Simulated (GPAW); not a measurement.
The system is TiRh.

```xyz
2
Lattice="3.1152 0.0000 0.0000 0.0000 3.1152 0.0000 0.0000 0.0000 3.1152" Properties=species:S:1:pos:R:3 pbc="T T T"
Rh    0.0000    0.0000    0.0000
Ti    1.5576    1.5576    1.5576
```

The cell comes from a database or a generator and needn't be the stable form of this composition.

Base run:

| Item | Value |
| --- | --- |
| Program | GPAW 26.7.0 |
| Functional | PBEsol |
| Potentials or basis | PAW data sets generated in the run's folder for this functional |
| Cutoff | 600 eV |
| Basis | pw |
| k mesh | 9 × 9 × 9 |
| Occupations | fermi-dirac, width 0.05 eV |
| Spin | no spin polarisation |

Its results: pressure -7.2 GPa.

Problem. The run is repeated on the same cell with these changes: functional from PBEsol to LDA; potentials or basis from PAW data sets generated in the run's folder for this functional to the program's PAW data sets (release 1.2.1) made for this functional. What comes out?

Solution. Pressure -12.4 GPa.

Not every run made on this cell is shown here.

Wall-clock times with 2 atoms in the input: LDA band structure, 45 s; PBEsol band structure, 47 s. They ran on one thread of Arm Neoverse V2. The times give a sense of scale, and aren't a controlled comparison. The hosts were shared, so the times are rough.
